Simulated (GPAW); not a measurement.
A run of GPAW 26.7.0 is set up as follows.

The input run.py:

```python
from ase.filters import FrechetCellFilter
from ase.io import read, write
from ase.optimize import BFGS
from ase.units import GPa
from gpaw import GPAW, PW, setup_paths

setup_paths.insert(0, '.')

atoms = read('TaF3.xyz')

calc = GPAW(mode=PW(800),
            xc='PBEsol',
            kpts={'size': (5, 5, 5), 'gamma': True},
            occupations={'name': 'fermi-dirac', 'width': 0.05},
            nbands=31,
            convergence={'density': 1e-05, 'forces': 0.0001},
            maxiter=150,
            txt='gpaw.txt')
atoms.calc = calc
opt = BFGS(FrechetCellFilter(atoms, scalar_pressure=20 * GPa), trajectory='relax.traj', logfile='-')
done = opt.run(fmax=0.02, steps=60)
calc.write('gs.gpw')
write('result.traj', atoms)
print('Converged:', done)
print('Cell:', atoms.cell.cellpar().round(4))
print('Volume:', round(atoms.get_volume(), 4))
print(atoms.get_scaled_positions().round(5))
```

Contents of TaF3.xyz:

```xyz
4
Lattice="3.9012000000 0.0000000000 0.0000000000 0.0000000000 3.9012000000 0.0000000000 0.0000000000 0.0000000000 3.9012000000" Properties=species:S:1:pos:R:3 pbc="T T T"
Ta     0.0000000000      0.0000000000      0.0000000000
F      0.0000000000      0.0000000000      1.9506000000
F      0.0000000000      1.9506000000      0.0000000000
F      1.9506000000      0.0000000000      0.0000000000
```

Potentials or basis: PAW data sets generated in the run's folder for this functional, pw.

Launch:

```sh
$ gpaw-setup -f PBEsol F Ta
$ OMP_NUM_THREADS=1 python run.py
```

Task: Estimate the band gap on the k mesh.

Result: None (metal or under the smearing width).

Task: Predict the relaxed cell.

Result: a = 3.896 Å, b = 3.896 Å, c = 3.896 Å, α = 90.00°, β = 90.00°, γ = 90.00°.

Final structure:
```xyz
4
Lattice="3.8961 0.0000 0.0000 0.0000 3.8961 0.0000 0.0000 0.0000 3.8961" Properties=species:S:1:pos:R:3 pbc="T T T"
Ta    0.0000    0.0000    0.0000
F     0.0000    0.0000    1.9480
F     0.0000    1.9480    0.0000
F     1.9480    0.0000    0.0000
```

Caveat: the real-space grid changes only in steps as the cell moves. The run has no spin-orbit coupling, so splittings on Ta are missing.

Time and hardware: the PBEsol cell relaxation behind this (4 atoms in its input) needed 55 s of wall time on one thread of Arm Neoverse V1. The host was shared, so the time is rough.
